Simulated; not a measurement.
The system is TiRu.

```xyz
2
Lattice="3.0670 0.0000 0.0000 0.0000 3.0670 0.0000 0.0000 0.0000 3.0670" Properties=species:S:1:pos:R:3 pbc="T T T"
Ru    0.0000    0.0000    0.0000
Ti    1.5335    1.5335    1.5335
```

Program: an electronic-structure code. Alike in all runs: potentials or basis all-electron LAPW, scalar-relativistic; no spin polarisation; cell as given; k mesh 9 × 9 × 9; cutoff (eV) 270; basis error allowed 0.001 eV/atom.

Problem. Order these runs on this cell by their pressure, lowest first.
A. level PBE; smearing gaussian 0.02 eV
B. level PBEsol; smearing gaussian 0.02 eV
C. level PBEsol+D4; smearing methfessel-paxton 0.1 eV

Solution. C (-6.7 GPa), B (-4.5 GPa), A (3.2 GPa).

Caveats: pairwise dispersion overbinds metals, which lowers pressure and volume (some runs).

Run times: 3 timed runs behind this (inputs of 2 atoms) needed 8.2 to 12 s of wall time each, on one thread of Intel Xeon at 2.7 GHz. The hosts were shared, so the times are rough. The program was a development build.
